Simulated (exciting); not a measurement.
# InP (P6_3mc) in exciting: band structure with PBE

Aim: the band structure of InP with PBE.

Program: exciting sodium. These are calculated values, not measurements. Logs are shortened: lines on timing, memory, paths and dates and some standing lists are left out, and cuts for length are marked.

## Step 1: The crystal as given

It takes space group P6_3mc (No. 186, hexagonal). The conventional cell has a = 4.168 Å, b = 4.168 Å, c = 6.840 Å, α = 90.00°, β = 90.00°, γ = 120.00°. In (site symmetry 3m) is surrounded by 4 P at 2.55 to 2.56 Å. P (site symmetry 3m) has 4 In at 2.55 to 2.56 Å as nearest neighbours.

Measurements of this composition are mostly on another form, of space group No. 216.

## Step 2: Band structure, PBE

input.xml reads:

```xml
<input>
  <title>InP</title>
  <structure speciespath="./" tshift="false">
    <crystal scale="1">
      <basevect>7.876587591872 0.000000000000 0.000000000000</basevect>
      <basevect>-3.938293795842 6.821324949614 0.000000000000</basevect>
      <basevect>0.000000000000 0.000000000000 12.925707927460</basevect>
    </crystal>
    <species speciesfile="In.xml" rmt="2.3">
      <atom coord="0.333333333300 0.666666666700 0.000196250000"/>
      <atom coord="0.666666666700 0.333333333300 0.500196250000"/>
    </species>
    <species speciesfile="P.xml" rmt="2">
      <atom coord="0.333333333300 0.666666666700 0.374804750000"/>
      <atom coord="0.666666666700 0.333333333300 0.874804750000"/>
    </species>
  </structure>
  <groundstate do="fromscratch" ngridk="7 7 4" rgkmax="7.8" gmaxvr="14" lmaxapw="10" lmaxmat="10" lmaxvr="8" xctype="GGA_PBE" stype="Fermi Dirac" swidth="0.00183747" nempty="14" ValenceRelativity="iora*" epsengy="1e-05" epspot="1e-05" maxscl="60" outputlevel="high"/>
  <properties>
    <bandstructure>
      <plot1d>
        <path steps="80">
          <point coord="0 0 0" label="G"/>
          <point coord="0.5 0 0" label="M"/>
          <point coord="0.3333333333 0.3333333333 0" label="K"/>
          <point coord="0 0 0" label="G"/>
          <point coord="0 0 0.5" label="A"/>
          <point coord="0.5 0 0.5" label="L"/>
          <point coord="0.3333333333 0.3333333333 0.5" label="H"/>
          <point coord="0 0 0.5" label="A" breakafter="true"/>
          <point coord="0.5 0 0.5" label="L"/>
          <point coord="0.5 0 0" label="M" breakafter="true"/>
          <point coord="0.3333333333 0.3333333333 0" label="K"/>
          <point coord="0.3333333333 0.3333333333 0.5" label="H"/>
        </path>
      </plot1d>
    </bandstructure>
  </properties>
</input>
```

Potentials or basis: all-electron LAPW+lo, shipped species files, valence relativity iora*.

The run is started by

```console
$ OMP_NUM_THREADS=1 exciting_smp
```

INFO.OUT:

```text
================================================================================
EXCITING SODIUM started
[... 10 lines left out ...]

 Lattice vectors (cartesian) :
      7.8765875919      0.0000000000      0.0000000000
     -3.9382937958      6.8213249496      0.0000000000
      0.0000000000      0.0000000000     12.9257079275

 Reciprocal lattice vectors (cartesian) :
      0.7977039846      0.4605546102     -0.0000000000
      0.0000000000      0.9211092205      0.0000000000
      0.0000000000     -0.0000000000      0.4860998982

 Unit cell volume                           :     694.4823037650
 Brillouin zone volume                      :       0.3571728352

 Species :    1 (In)
     parameters loaded from                 :    In.xml
     name                                   :    indium
     nuclear charge                         :     -49.00000000
     electronic charge                      :      49.00000000
     atomic mass                            :  209300.41010000
     muffin-tin radius                      :       2.30000000
     # of radial points in muffin-tin       :     400

     atomic positions (lattice) :
       1 :   0.33333333  0.66666667  0.00019625
       2 :   0.66666667  0.33333333  0.50019625

 Species :    2 (P)
     parameters loaded from                 :    P.xml
     name                                   :    phosphorus
     nuclear charge                         :     -15.00000000
     electronic charge                      :      15.00000000
     atomic mass                            :   56461.71408000
     muffin-tin radius                      :       2.00000000
     # of radial points in muffin-tin       :     300

     atomic positions (lattice) :
       1 :   0.33333333  0.66666667  0.37480475
       2 :   0.66666667  0.33333333  0.87480475

 Total number of atoms per unit cell        :       4

 Spin treatment                             :    spin-unpolarised

 Number of Bravais lattice symmetries       :      24
 Number of crystal symmetries               :       6

 k-point grid                               :       7    7    4
 Total number of k-points                   :      48
 k-point set is reduced with crystal symmetries

 R^MT_min * |G+k|_max (rgkmax)              :       7.80000000
 Species with R^MT_min                      :       2 (P)
 Maximum |G+k| for APW functions            :       3.90000000
 Maximum |G| for potential and density      :      14.00000000
 Polynomial order for pseudochg. density    :       9

 G-vector grid sizes                        :      36    36    60
 Total number of G-vectors                  :   32223

 Maximum angular momentum used for
     APW functions                          :      10
     computing H and O matrix elements      :      10
     potential and density                  :       8
     inner part of muffin-tin               :       2

 Total nuclear charge                       :    -128.00000000
 Total electronic charge                    :     128.00000000
 Total core charge                          :      80.00000000
 Total valence charge                       :      48.00000000

 Effective Wigner radius, r_s               :       1.09006953

 Number of empty states                     :      14
 Total number of valence states             :      39

 Maximum Hamiltonian size                   :     747
 Maximum number of plane-waves              :     705
 Total number of local-orbitals             :      42

 Exchange-correlation type                  :      20
     Perdew-Burke-Ernzerhof, Phys. Rev. Lett. 77, 3865 (1996)
     Generalised gradient approximation (GGA)

 Smearing scheme                            :    Fermi-Dirac
 Smearing width                             :       0.00183747

 Using multisecant Broyden potential mixing
[... 6 lines left out ...]
* Groundstate module started                                                   *
********************************************************************************
 Output level for this task is set to high

++++++++++++++++++++++++++++++++++++++++++++++++++++++++++++++++++++++++++++++++
[... 5 lines left out ...]
+ SCF iteration number :    1                                                  +
++++++++++++++++++++++++++++++++++++++++++++++++++++++++++++++++++++++++++++++++
 Total energy                               :    -12445.41748881
 _______________________________________________________________
 Fermi energy                               :         0.15836866
 Kinetic energy                             :     13053.19812989
 Coulomb energy                             :    -25132.08163598
 Exchange energy                            :      -360.09477119
 Correlation energy                         :        -6.43921153
 Sum of eigenvalues                         :     -7466.16094513
 Effective potential energy                 :    -20519.35907501
 Coulomb potential energy                   :    -20041.67840776
 xc potential energy                        :      -477.68066726
 Hartree energy                             :      4045.97306073
 Electron-nuclear energy                    :    -28133.62452922
[... 600 lines left out ...]
 RMS change in effective potential (target) :  0.429482E-08  ( 0.100000E-04)
 Absolute change in total energy   (target) :  0.645411E-05  ( 0.100000E-04)
 Charge distance                   (target) :  0.292475E-08  ( 0.100000E-04)

++++++++++++++++++++++++++++++++++++++++++++++++++++++++++++++++++++++++++++++++
| Convergency criteria checked for the last 2 iterations                       +
| Convergence targets achieved. Performing final SCF iteration                 +
++++++++++++++++++++++++++++++++++++++++++++++++++++++++++++++++++++++++++++++++
 Total energy                               :    -12450.75402376
 _______________________________________________________________
 Fermi energy                               :         0.17565389
 Kinetic energy                             :     13048.19253208
 Coulomb energy                             :    -25132.44124143
 Exchange energy                            :      -360.05887293
 Correlation energy                         :        -6.44644147
 Sum of eigenvalues                         :     -7467.43228303
 Effective potential energy                 :    -20515.62481511
 Coulomb potential energy                   :    -20037.97696941
 xc potential energy                        :      -477.64784570
 Hartree energy                             :      4050.03410453
 Electron-nuclear energy                    :    -28138.04517847
 Nuclear-nuclear energy                     :     -1044.43016749
 Madelung energy                            :    -15113.45275672
 Core-electron kinetic energy               :         0.00000000

 DOS at Fermi energy (states/Ha/cell)       :         0.02605997

 Electron charges :
     core                                   :        80.00000000
     core leakage                           :         0.00339997
     valence                                :        48.00000000
     interstitial                           :         9.10901562
     charge in muffin-tin spheres :
                  atom     1    In          :        46.69498849
                  atom     2    In          :        46.69496115
                  atom     3     P          :        12.75052180
                  atom     4     P          :        12.75051294
     total charge in muffin-tins            :       118.89098438
     total charge                           :       128.00000000

++++++++++++++++++++++++++++++++++++++++++++++++++++++++++++++++++++++++++++++++
[... 9 lines left out ...]
| EXCITING SODIUM stopped                                                      =
================================================================================
```

It took 14 min on 1 thread of Arm Neoverse V2, shared host; peak memory 0.23 GiB.

Results:

| Quantity | Value |
| --- | --- |
| Free energy | -338802.2768 eV |
| Band gap on the k mesh | 0.65 eV, direct |
| Band gap along the path | 0.65 eV, direct |
| All electrons inside the program's atomic spheres | In 46.69; P 12.75 (radii In 2.3, P 2.0 bohr) |

Levels at the corners of the path, in eV from the valence-band top:
| point | band 22 | band 23 | band 24 | band 25 | band 26 | band 27 |
| --- | --- | --- | --- | --- | --- | --- |
| Γ | -0.10 | 0.00 | 0.00 | 0.65 | 1.20 | 3.95 |
| M | -2.27 | -1.90 | -0.98 | 1.86 | 2.51 | 3.68 |
| K | -2.49 | -2.49 | -2.26 | 2.64 | 4.22 | 4.22 |
| Γ | -0.10 | 0.00 | 0.00 | 0.65 | 1.20 | 3.95 |
| A | -0.55 | -0.55 | -0.55 | 1.76 | 1.76 | 4.54 |
| L | -1.77 | -1.71 | -1.71 | 1.77 | 1.77 | 3.32 |
| H | -3.16 | -1.42 | -1.42 | 2.52 | 2.52 | 4.68 |
| A | -0.55 | -0.55 | -0.55 | 1.76 | 1.76 | 4.54 |
| L | -1.77 | -1.71 | -1.71 | 1.77 | 1.77 | 3.32 |
| M | -2.27 | -1.90 | -0.98 | 1.86 | 2.51 | 3.68 |
| K | -2.49 | -2.49 | -2.26 | 2.64 | 4.22 | 4.22 |
| H | -3.16 | -1.42 | -1.42 | 2.52 | 2.52 | 4.68 |

Caveat: spin-orbit coupling is left out, which moves the levels of the heavy elements.
